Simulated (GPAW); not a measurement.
A run of GPAW 26.7.0 is set up as follows.

run.py

```python
from ase import Atoms
from ase.eos import EquationOfState
from ase.io import Trajectory
from ase.units import GPa
from gpaw import GPAW, PW

atoms = Atoms(['I', 'I', 'Ag', 'Ag'],
              cell=[[4.59, 0.0, 0.0],
                    [-2.295, 3.9750566034, 0.0],
                    [0.0, 0.0, 7.52]],
              scaled_positions=[[0.3333333333, 0.6666666667, 0.5],
                                [0.6666666667, 0.3333333333, 0.0],
                                [0.3333333333, 0.6666666667, 0.13],
                                [0.6666666667, 0.3333333333, 0.63]],
              pbc=True)

traj = Trajectory('eos.traj', 'w')
volumes, energies = [], []
for x in [0.94, 0.96, 0.98, 1.0, 1.02, 1.04, 1.06]:
    a = atoms.copy()
    a.set_cell(atoms.cell * x**(1 / 3), scale_atoms=True)
    calc = GPAW(mode=PW(600),
                xc='PBE',
                kpts={'size': (5, 5, 3), 'gamma': True},
                occupations={'name': 'fermi-dirac', 'width': 0.05},
                nbands=41,
                convergence={'density': 1e-05, 'energy': 1e-05},
                maxiter=150,
                txt=f'eos-{x:.2f}.txt')
    a.calc = calc
    energies.append(a.get_potential_energy(force_consistent=True))
    volumes.append(a.get_volume())
    p = -a.get_stress()[:3].mean() / GPa
    calc.write(f'eos-{x:.2f}.gpw')
    traj.write(a)
    print(f'{x:.2f} {volumes[-1]:10.4f} A^3 {energies[-1]:14.6f} eV {p:9.3f} GPa', flush=True)

v0, e0, B = EquationOfState(volumes, energies, eos='birchmurnaghan').fit()
print(f'V0 = {v0:.4f} A^3, E0 = {e0:.6f} eV, B0 = {B / GPa:.2f} GPa')
```

Potentials or basis: GPAW PAW data sets (gpaw-data 1.2.1), pw.

Run with:

```sh
$ OMP_NUM_THREADS=1 python run.py
```

(1) Estimate the equilibrium volume.

(2) What does it give for the bulk modulus at fixed shape and positions?

## Answers

(1) 36.71 Å³/atom (rough: see the caveat).

(2) 26 GPa (rough).

Caveat: the minimum lies near or beyond the end of the volumes run; the cell was scaled at fixed shape and fractional positions, which overstates the stiffness of a crystal with free parameters, most of all of layers and chains.

Time and hardware: the PBE equation of state behind this (4 atoms in its input) took 7.7 min on one thread of Arm Neoverse V1. The host was shared with other jobs.
